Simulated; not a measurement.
**Al₂Ru: equilibrium cell**

Method: DFT PBEsol, scalar-relativistic, plane waves, PAW. Each run relaxes cell and atoms to zero pressure from this start:

```cif
data_structure
_symmetry_space_group_name_H-M 'P 1'
_symmetry_Int_Tables_number 1
_cell_length_a 5.9333
_cell_length_b 4.9819
_cell_length_c 4.6317
_cell_angle_alpha 76.123
_cell_angle_beta 54.602
_cell_angle_gamma 49.275
_cell_volume 82.44
loop_
_atom_site_label
_atom_site_type_symbol
_atom_site_fract_x
_atom_site_fract_y
_atom_site_fract_z
_atom_site_occupancy
Al1 Al 0.07906 0.42094 0.07906 1
Al2 Al 0.42094 0.07906 0.42094 1
Al3 Al 0.17094 0.82906 0.17094 1
Al4 Al 0.82906 0.17094 0.82906 1
Ru1 Ru 0.75000 0.75000 0.75000 1
Ru2 Ru 0.50000 0.50000 0.50000 1
```

```json
{
  "plane-wave cutoff": "420 eV",
  "occupation rule": "Gaussian smearing, 0.01 eV",
  "spin treatment": "unpolarised"
}
```

Lengths are those of the conventional cell, space group Fddd.

```
  k-mesh a (Å) b (Å) c (Å) volume (Å³/atom) gap on mesh (eV)
   1×1×1  4.556  8.563  9.004             14.64              1.17
   2×2×2  4.694  7.988  8.798             13.75              0.29
   4×4×4  4.701  7.979  8.767             13.70              0.16
   6×6×6  4.701  7.975  8.770             13.70              0.08
10×10×10  4.701  7.975  8.770             13.70              0.08
```

Cost: 5 runs of about 2.3 core-minutes in all, on Intel Xeon Processor @ 2.70GHz (shared hosts).